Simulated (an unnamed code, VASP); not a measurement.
**TiSe: VASP beside the unnamed code**

INCAR

```
SYSTEM = TiSe
  ALGO = Normal
  EDIFF = 1E-7
  ENCUT = 520
  GGA = PE
  ISIF = 2
  ISMEAR = -1
  LASPH = .TRUE.
  LCHARG = .FALSE.
  LREAL = .FALSE.
  LWAVE = .FALSE.
  NBANDS = 26
  NELM = 80
  PREC = Accurate
  SIGMA = 0.05
```

KPOINTS

```
k-points
0
G
  7 7 5
  0 0 0
```

Contents of POSCAR:

```
TiSe
1.0
    4.0930604745      0.0000000000      0.0000000000
    0.0000000000      4.0930604745      0.0000000000
    0.0000000000      0.0000000000      5.8622576395
Se Ti
2 2
Direct
    0.0000000000      0.5000000000      0.7605560000
    0.5000000000      0.0000000000      0.2394440000
    0.0000000000      0.0000000000      0.0000000000
    0.5000000000      0.5000000000      0.0000000000
```

The input input.yaml:

```yaml
crystal:
  lattice:
    - [4.0930604745, 0.0, 0.0]
    - [0.0, 4.0930604745, 0.0]
    - [0.0, 0.0, 5.8622576395]
  atoms:
    - { symbol: Se, position: [0.0, 0.5, 0.760556] }
    - { symbol: Se, position: [0.5, 0.0, 0.239444] }
    - { symbol: Ti, position: [0.0, 0.0, 0.0] }
    - { symbol: Ti, position: [0.5, 0.5, 0.0] }
hamiltonian:
  xc: pbe
  pseudopotentials: { kind: paw }
kpoints:
  mp_grid: { grid: [7, 7, 5] }
scf:
  occupations: { method: fermi_dirac, width: 0.05 }
output:
  forces: true
  stress: true
  eigenvalues: true
```

Change from the starting cell: volume scaled by 0.94.

Alike in both runs: task single point; functional PBE; k mesh 7 × 7 × 5; occupations fermi-dirac, width 0.05 eV; no spin polarisation.

```csv
,VASP,unnamed code
version,VASP 6.6.1,unnamed code
potentials or method,"VASP PAW PBE potentials, release 64 (Se, Ti_sv)",unnamed-code PAW
plane-wave cutoff (eV),520,420
valence electrons in the cell,36,56
```

```tsv
	VASP	unnamed code	unnamed code less VASP
gap on the k mesh at the Fermi level (eV)	none	none	-
pressure (GPa)	4.8	4.6	-0.12
largest component of the traceless stress (GPa)	0.96	0.95	-0.005
rms of the force components (eV/Å)	0.322	0.312	-0.0104
```

Atom by atom the forces differ by 0.010 eV/Å (rms over components). A gap of «none» marks a metal or a gap that the smearing closes. The two sets of potentials don't hold the same shells in valence.

Caveats: this functional lacks dispersion, which binds the layers, so the pressure and a relaxed spacing across them are unreliable.

How long it took:

|  | VASP | unnamed code |
| --- | --- | --- |
| wall time | not given | 5.5 s |
| run on | 1 core | 2 threads |
| processor | Intel Xeon Platinum 8375C (Ice Lake) | Intel Xeon at 2.5 GHz (Skylake/Cascade Lake) |
| launch command | `mpirun -np 1 vasp_std > vasp.out` | `dft run input.yaml --threads 2 --pin off --max-ram 5120MiB --backend cpu --events-out ev --progress --plain --runs-dir out` |

Each time is that of a single run on a shared host, so it is rough. A time includes anything else that the run computed. The unnamed code was a development build. These times show the scale of the cost.
